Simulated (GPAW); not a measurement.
Runs of GPAW 26.7.0 on CaNi2. It takes space group Fd-3m (No. 227, cubic). Conventional cell: a = 7.125 Å, b = 7.125 Å, c = 7.125 Å, α = 90.00°, β = 90.00°, γ = 90.00°. Ni (site symmetry -3m) is surrounded by 6 Ni at 2.52 Å. Ca (site symmetry -43m) is surrounded by 12 Ni at 2.95 Å and 4 Ca at 3.09 Å. The cell is a database's computed one.

| level | potentials or basis | eigensolver | V0 of scaled cells (Å³/atom) | B0 (GPa) |
| --- | --- | --- | --- | --- |
| PW91 | PAW data sets generated in the run's folder for this functional, pw | - | (b) | 96 |
| PBE+D4 | GPAW PAW data sets (gpaw-data 1.2.1), pw | - | (a) | 102 |
| revPBE+D3(BJ) | the program's PAW data sets (release 1.2.1) made for this functional, pw | - | 14.69 | 108 |
| PBEsol+D4 | PAW data sets generated in the run's folder for this functional, pw | - | (c) | 112 |

Alike in all rows: task equation of state; spin collinear, ferromagnetic start; cell as given; k mesh 4 × 4 × 4; cutoff (eV) 600; smearing fermi-dirac 0.05 eV; the mesh is coarse, so values aren't converged.

**Question.** Fill in the values left out.

**Answer.** (a) 15.12; (b) 15.52; (c) 14.57.

Caveats: all runs use coarse meshes.

Wall-clock times with 6 atoms in the input: PW91 equation of state, 7.2 min; revPBE+D3(BJ) equation of state, 8.5 min; PBE+D4 equation of state, 8.5 min; PBEsol+D4 equation of state, 10 min. They ran on one thread of various AMD EPYC and Intel Xeon processors. Each time covers all that its run computed. The hosts were shared with other jobs.
